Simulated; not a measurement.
## Calculated field gradients at the nuclei for Ba3Ta2ZnO9

The cell is a Materials Project structure (computed, not necessarily an observed phase), taken as it stands.

```yaml
crystal:
  lattice:
    - [5.85220, 0.00000, 0.00000]
    - [-2.92610, 5.06815, 0.00000]
    - [0.00000, 0.00000, 7.18503]
  atoms:
    - { symbol: Ba, position: [0.33333, 0.66667, 0.66222] }
    - { symbol: Ba, position: [0.66667, 0.33333, 0.33777] }
    - { symbol: Ba, position: [0.00000, 0.00000, 0.00000] }
    - { symbol: Ta, position: [0.33333, 0.66667, 0.17502] }
    - { symbol: Ta, position: [0.66667, 0.33333, 0.82498] }
    - { symbol: Zn, position: [0.00000, 0.00000, 0.50000] }
    - { symbol: O, position: [0.17278, 0.82722, 0.32285] }
    - { symbol: O, position: [0.82722, 0.17278, 0.67715] }
    - { symbol: O, position: [0.17278, 0.34556, 0.32285] }
    - { symbol: O, position: [0.82722, 0.65444, 0.67715] }
    - { symbol: O, position: [0.65444, 0.82722, 0.32285] }
    - { symbol: O, position: [0.34556, 0.17278, 0.67715] }
    - { symbol: O, position: [0.50000, 0.00000, 0.00000] }
    - { symbol: O, position: [0.00000, 0.50000, 0.00000] }
    - { symbol: O, position: [0.50000, 0.50000, 0.00000] }
```

Sites (sets of like atoms) are named by element and the number of their first atom in this list.

Level of theory: DFT, r2SCAN, plane waves and PAW (field gradients read without the response of the frozen cores, which leaves them typically 4 to 6 % off), scalar-relativistic, 500 eV cutoff, Γ-centred 5×5×3 k-points, Fermi–Dirac smearing 0.02 eV.

Conventions: |V_zz| ≥ |V_yy| ≥ |V_xx|, η = (V_xx − V_yy)/V_zz, C_Q = eQV_zz/h.

Ba-137: I = 3/2, Q = 236.0 mb; ¹⁸¹Ta: I = 7/2, Q = 3170 mb; ⁶⁷Zn: I = 5/2, Q = 122.0 mb; 17O: I = 5/2, Q = -25.58 mb. Q values from Pyykkö, Mol. Phys. 116, 1328 (2018).

Problem. What field gradients does the calculation give at each kind of site?

Solution. 

```tsv
site	atoms (order as listed)	first shell	V_zz (10²¹ V/m²)	η	C_Q (MHz)
Ba1	1, 2	12 O at 2.93–2.96 Å	0.70	0.00	4.00
Ba3	3	12 O at 2.91–2.93 Å	-1.09	0.00	-6.21
Ta	4, 5	6 O at 1.94–2.11 Å	2.78	0.00	213
Zn	6	6 O at 2.17 Å	-0.35	0.00	-1.05
O7	7, 8, 9, 10, 11, 12	1 Ta at 1.94 Å, 1 Zn at 2.17 Å, angle 177°; also 4 Ba at 2.91–2.93 Å	2.32	0.02	-1.43
O13	13, 14, 15	2 Ta at 2.11 Å, angle 180°; also 4 Ba at 2.93–2.96 Å	2.85	0.05	-1.76
```

An axis of threefold or higher order runs through Ba1, Ba3, Ta and Zn, so V_zz lies along it and η is zero. At O7 and O13 V_zz points along the line of its two bonds (within 12°) in each case.

At this cell the r2SCAN pressure is -5 GPa, so with r2SCAN the cell would shrink if it were relaxed. The entry's cell may itself be off. The largest force is 0.3 eV/Å, so the atoms aren't at the calculated equilibrium and relaxing them would move these values. Without spin–orbit coupling the gradients at and beside Ta can be off by some per cent, at some sites by more.

Run time: the run behind this (15 atoms in its input) needed 18 s on one thread of AMD EPYC 9R14 (Zen 4), with a peak memory of 1.1 GiB. Launch command: `dft run input.yaml --threads 1 --pin off --max-ram 3072MiB --backend cpu --events-out ev --progress --plain --runs-dir out`. The host was shared with other jobs. The program was a development build.
